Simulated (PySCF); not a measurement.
Runs of PySCF 2.14.0 on BiSe. It takes space group Fm-3m (No. 225, cubic). The conventional cell has a = 5.990 Å, b = 5.990 Å, c = 5.990 Å, α = 90.00°, β = 90.00°, γ = 90.00°. Around Bi (site symmetry m-3m) lie 6 Se at 3.00 Å. Se (site symmetry m-3m) is surrounded by 6 Bi at 3.00 Å. Measurements of this composition are mostly on another form, of space group No. 164.

```csv
task,level,three-body dispersion term,V0 of scaled cells (Å³/atom),B0 (GPa)
equation of state,revPBE+D3(OP),no,(c),63
equation of state,revPBE+D3(BJ),yes,27.83,(b)
equation of state,revPBE+D4,yes,(a),64
equation of state,revPBE+D3(BJ),no,27.72,66
```

Alike in all rows: potentials or basis DZVP-MOLOPT-SR/GTH-PBE (potentials made for PBE); no spin polarisation; cell as given; k mesh 6 × 6 × 6; smearing fermi-dirac 0.05 eV.

Question: Fill in the values left out.

Answer: (a) 27.96; (b) 65; (c) 28.11.

Caveats: the potentials were made for another functional, which shifts forces and pressure; the basis of atomic orbitals isn't converged, which shifts pressures, moduli and gaps.

Runs at the PBE level aren't shown here.

Cost: the PySCF run behind this (2 atoms in its input) needed 9.9 min of wall time on 4 threads of Arm Neoverse V1. The host was shared with other jobs.
